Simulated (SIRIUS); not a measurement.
# CsH (Fm-3m) in SIRIUS: further runs, part 3 of 3

SIRIUS 7.12.0.

## Step 7: Equation of state, LDA, 33.70 Å³/atom (volume scaled by 1.04)

The input, sirius.json:

```json
{
  "control": {
    "processing_unit": "cpu",
    "std_evp_solver_name": "lapack",
    "gen_evp_solver_name": "lapack",
    "verbosity": 2,
    "print_forces": false,
    "ortho_rf": true,
    "use_second_variation": true,
    "rmt_max": 3.0,
    "num_bands_to_print": 20,
    "save_wf": true
  },
  "parameters": {
    "electronic_structure_method": "full_potential_lapwlo",
    "xc_functionals": ["XC_LDA_X", "XC_LDA_C_PW"],
    "core_relativity": "dirac",
    "valence_relativity": "iora",
    "num_fv_states": 20,
    "smearing": "fermi_dirac",
    "smearing_width": 0.0018374661,
    "pw_cutoff": 20,
    "gk_cutoff": 3.54,
    "lmax_apw": 10,
    "lmax_rho": 8,
    "lmax_pot": 8,
    "num_mag_dims": 0,
    "auto_rmt": 0,
    "ngridk": [7, 7, 7],
    "shiftk": [0, 0, 0],
    "num_dft_iter": 80,
    "energy_tol": 1e-07,
    "density_tol": 1e-05,
    "use_symmetry": true
  },
  "settings": {"tol_ne": 1e-10},
  "iterative_solver": {"type": "exact"},
  "mixer": {"type": "anderson", "beta": 0.5, "max_history": 8},
  "unit_cell": {
    "lattice_vectors": [[0.0, 6.1037250147, 6.1037250147], [6.1037250147, 0.0, 6.1037250147], [6.1037250147, 6.1037250147, 0.0]],
    "atom_types": ["Cs", "H"],
    "atom_files": {"Cs": "Cs.json", "H": "H.json"},
    "atoms": {"Cs": [[0.0, 0.0, 0.0]], "H": [[0.5, 0.5, 0.5]]}
  }
}
```

The input, Cs.json:

```json
{
  "name": "cesium",
  "symbol": "Cs",
  "number": 55,
  "mass": 132.9054519,
  "rmin": 1e-06,
  "rmt": 2.54,
  "nrmt": 800,
  "rinf": 22.7,
  "core": "1s2s2p3s3p3d4s",
  "valence": [
    {"basis": [{"enu": -0.14, "dme": 0, "n": 0, "auto": 0}, {"enu": -0.14, "dme": 1, "n": 0, "auto": 0}]},
    {"l": 0, "n": 1, "basis": [{"enu": -0.04, "dme": 0, "n": 0, "auto": 0}]},
    {"l": 1, "n": 2, "basis": [{"enu": -0.1993, "dme": 0, "n": 0, "auto": 0}]},
    {"l": 2, "n": 3, "basis": [{"enu": -0.04, "dme": 0, "n": 0, "auto": 0}]},
    {"l": 3, "n": 4, "basis": [{"enu": -0.04, "dme": 0, "n": 0, "auto": 0}]}
  ],
  "lo": [
    {"l": 0, "basis": [{"enu": -0.04, "dme": 0, "n": 0, "auto": 0}, {"enu": -0.04, "dme": 1, "n": 0, "auto": 0}]},
    {
      "l": 0,
      "basis": [{"enu": -0.9446, "dme": 0, "n": 5, "auto": 1}, {"enu": -0.9446, "dme": 1, "n": 5, "auto": 1}]
    },
    {
      "l": 0,
      "basis": [{"enu": -0.9446, "dme": 1, "n": 5, "auto": 1}, {"enu": -0.04, "dme": 0, "n": 0, "auto": 0}]
    },
    {"l": 0, "basis": [{"enu": -0.04, "dme": 0, "n": 0, "auto": 0}, {"enu": 2.44, "dme": 0, "n": 0, "auto": 0}]},
    {
      "l": 1,
      "basis": [{"enu": -0.1993, "dme": 0, "n": 0, "auto": 0}, {"enu": -0.1993, "dme": 1, "n": 0, "auto": 0}]
    },
    {
      "l": 1,
      "basis": [{"enu": -5.8479, "dme": 0, "n": 4, "auto": 1}, {"enu": -5.8479, "dme": 1, "n": 4, "auto": 1}]
    },
    {
      "l": 1,
      "basis": [{"enu": -5.8479, "dme": 1, "n": 4, "auto": 1}, {"enu": -0.1993, "dme": 0, "n": 0, "auto": 0}]
    },
    {
      "l": 1,
      "basis": [{"enu": -0.1993, "dme": 0, "n": 0, "auto": 0}, {"enu": 2.6528, "dme": 0, "n": 0, "auto": 0}]
    },
    {"l": 2, "basis": [{"enu": -0.04, "dme": 0, "n": 0, "auto": 0}, {"enu": -0.04, "dme": 1, "n": 0, "auto": 0}]},
    {
      "l": 2,
      "basis": [{"enu": -2.6903, "dme": 0, "n": 4, "auto": 1}, {"enu": -2.6903, "dme": 1, "n": 4, "auto": 1}]
    },
    {
      "l": 2,
      "basis": [{"enu": -2.6903, "dme": 1, "n": 4, "auto": 1}, {"enu": -0.04, "dme": 0, "n": 0, "auto": 0}]
    },
    {"l": 2, "basis": [{"enu": -0.04, "dme": 0, "n": 0, "auto": 0}, {"enu": 3.184, "dme": 0, "n": 0, "auto": 0}]},
    {"l": 3, "basis": [{"enu": -0.04, "dme": 0, "n": 0, "auto": 0}, {"enu": -0.04, "dme": 1, "n": 0, "auto": 0}]},
    {"l": 3, "basis": [{"enu": -0.04, "dme": 0, "n": 0, "auto": 0}, {"enu": 2.657, "dme": 0, "n": 0, "auto": 0}]}
  ],
  "free_atom": [... radial grid and density of the free atom, the start of the SCF ...]
}
```

The input, H.json:

```json
{
  "name": "hydrogen",
  "symbol": "H",
  "number": 1,
  "mass": 1.00794,
  "rmin": 1e-06,
  "rmt": 1.14,
  "nrmt": 800,
  "rinf": 15.07,
  "core": "",
  "valence": [
    {"basis": [{"enu": -0.14, "dme": 0, "n": 0, "auto": 0}, {"enu": -0.14, "dme": 1, "n": 0, "auto": 0}]},
    {"l": 0, "n": 1, "basis": [{"enu": -0.04, "dme": 0, "n": 0, "auto": 0}]},
    {"l": 1, "n": 2, "basis": [{"enu": -0.04, "dme": 0, "n": 0, "auto": 0}]},
    {"l": 2, "n": 3, "basis": [{"enu": -0.04, "dme": 0, "n": 0, "auto": 0}]},
    {"l": 3, "n": 4, "basis": [{"enu": -0.04, "dme": 0, "n": 0, "auto": 0}]}
  ],
  "lo": [
    {"l": 0, "basis": [{"enu": -0.04, "dme": 0, "n": 0, "auto": 0}, {"enu": -0.04, "dme": 1, "n": 0, "auto": 0}]},
    {"l": 0, "basis": [{"enu": -0.04, "dme": 1, "n": 0, "auto": 0}, {"enu": -0.04, "dme": 2, "n": 0, "auto": 0}]},
    {
      "l": 0,
      "basis": [{"enu": -0.04, "dme": 0, "n": 0, "auto": 0}, {"enu": 9.1936, "dme": 0, "n": 0, "auto": 0}]
    },
    {"l": 1, "basis": [{"enu": -0.04, "dme": 0, "n": 0, "auto": 0}, {"enu": -0.04, "dme": 1, "n": 0, "auto": 0}]},
    {"l": 1, "basis": [{"enu": -0.04, "dme": 1, "n": 0, "auto": 0}, {"enu": -0.04, "dme": 2, "n": 0, "auto": 0}]},
    {
      "l": 1,
      "basis": [{"enu": -0.04, "dme": 0, "n": 0, "auto": 0}, {"enu": 10.5787, "dme": 0, "n": 0, "auto": 0}]
    },
    {"l": 2, "basis": [{"enu": -0.04, "dme": 0, "n": 0, "auto": 0}, {"enu": -0.04, "dme": 1, "n": 0, "auto": 0}]},
    {"l": 2, "basis": [{"enu": -0.04, "dme": 1, "n": 0, "auto": 0}, {"enu": -0.04, "dme": 2, "n": 0, "auto": 0}]},
    {"l": 3, "basis": [{"enu": -0.04, "dme": 0, "n": 0, "auto": 0}, {"enu": -0.04, "dme": 1, "n": 0, "auto": 0}]}
  ],
  "free_atom": [... radial grid and density of the free atom, the start of the SCF ...]
}
```

The input, sirius_start.json:

```json
{
  "control": {
    "processing_unit": "cpu",
    "std_evp_solver_name": "lapack",
    "gen_evp_solver_name": "lapack",
    "verbosity": 1,
    "print_forces": false,
    "ortho_rf": true,
    "use_second_variation": true,
    "rmt_max": 3.0,
    "num_bands_to_print": 20,
    "save_wf": false
  },
  "parameters": {
    "electronic_structure_method": "full_potential_lapwlo",
    "xc_functionals": ["XC_LDA_X", "XC_LDA_C_PW"],
    "core_relativity": "dirac",
    "valence_relativity": "iora",
    "num_fv_states": 20,
    "smearing": "fermi_dirac",
    "smearing_width": 0.0055123983,
    "pw_cutoff": 20,
    "gk_cutoff": 2.83,
    "lmax_apw": 10,
    "lmax_rho": 8,
    "lmax_pot": 8,
    "num_mag_dims": 0,
    "auto_rmt": 0,
    "ngridk": [3, 3, 3],
    "shiftk": [0, 0, 0],
    "num_dft_iter": 30,
    "energy_tol": 0.01,
    "density_tol": 0.05,
    "use_symmetry": true
  },
  "settings": {"tol_ne": 1e-10},
  "iterative_solver": {"type": "exact"},
  "mixer": {"type": "anderson", "beta": 0.5, "max_history": 8},
  "unit_cell": {
    "lattice_vectors": [[0.0, 6.1037250147, 6.1037250147], [6.1037250147, 0.0, 6.1037250147], [6.1037250147, 6.1037250147, 0.0]],
    "atom_types": ["Cs", "H"],
    "atom_files": {"Cs": "Cs.json", "H": "H.json"},
    "atoms": {"Cs": [[0.0, 0.0, 0.0]], "H": [[0.5, 0.5, 0.5]]}
  }
}
```

The run is started by

```sh
> OMP_NUM_THREADS=1 sirius.scf --input=sirius_start.json --output=start.json
> OMP_NUM_THREADS=1 sirius.scf --input=sirius.json --output=output.json --task=1
```

Wall time 47 s (1 thread of Arm Neoverse V2, shared host); peak memory 0.5 GiB.

It converged, with:

```
Free energy                                       : -211831.5905 eV
Band gap on the k mesh                            : 2.27 eV, direct
All electrons inside the program's atomic spheres : Cs 52.43; H 0.48 (radii Cs 2.54, H 1.14 bohr)
```

Caveat: spin-orbit coupling is left out, which moves the levels of the heavy elements; an odd mesh through Γ misses points on the zone boundary, where band edges often lie.

## Step 8: Equation of state, LDA, 34.34 Å³/atom (volume scaled by 1.06)

sirius.json: that of step 7 with these lines changed.

```diff
@@ -39,3 +39,3 @@
   "unit_cell": {
-    "lattice_vectors": [[0.0, 6.1037250147, 6.1037250147], [6.1037250147, 0.0, 6.1037250147], [6.1037250147, 6.1037250147, 0.0]],
+    "lattice_vectors": [[0.0, 6.1426032923, 6.1426032923], [6.1426032923, 0.0, 6.1426032923], [6.1426032923, 6.1426032923, 0.0]],
     "atom_types": ["Cs", "H"],
```

Cs.json is that of step 7.

H.json is that of step 7.

sirius_start.json: that of step 7 with these lines changed.

```diff
@@ -39,3 +39,3 @@
   "unit_cell": {
-    "lattice_vectors": [[0.0, 6.1037250147, 6.1037250147], [6.1037250147, 0.0, 6.1037250147], [6.1037250147, 6.1037250147, 0.0]],
+    "lattice_vectors": [[0.0, 6.1426032923, 6.1426032923], [6.1426032923, 0.0, 6.1426032923], [6.1426032923, 6.1426032923, 0.0]],
     "atom_types": ["Cs", "H"],
```

The run is started by

```sh
> OMP_NUM_THREADS=1 sirius.scf --input=sirius_start.json --output=start.json
> OMP_NUM_THREADS=1 sirius.scf --input=sirius.json --output=output.json --task=1
```

Wall time 47 s (1 thread of Arm Neoverse V2, shared host); peak memory 0.5 GiB.

It converged, with:

```
Free energy                                       : -211831.5782 eV
Band gap on the k mesh                            : 2.29 eV, direct
All electrons inside the program's atomic spheres : Cs 52.42; H 0.47 (radii Cs 2.54, H 1.14 bohr)
```

Caveat: spin-orbit coupling is left out, which moves the levels of the heavy elements; an odd mesh through Γ misses points on the zone boundary, where band edges often lie.

## Step 9: Equation of state, LDA

Potentials or basis: all-electron FP-LAPW, apw+lo standard.

This step only gathers the single runs of the series.

Results:

```
Equilibrium volume : 29.09 Å³/atom (rough: see the caveat)
Bulk modulus       : 17.7 GPa (rough)
```

Energy against volume, from the lowest point:
```
volume (Å³/atom)  energy (meV/atom)
          30.457               0.00
          31.105               3.17
          31.753               7.43
          32.401              12.28
          33.049              17.55
          33.697              23.46
          34.345              29.60
```

Caveat: the minimum lies near or beyond the end of the volumes run; the fit is doubtful: noisy points or a state that changes with volume.
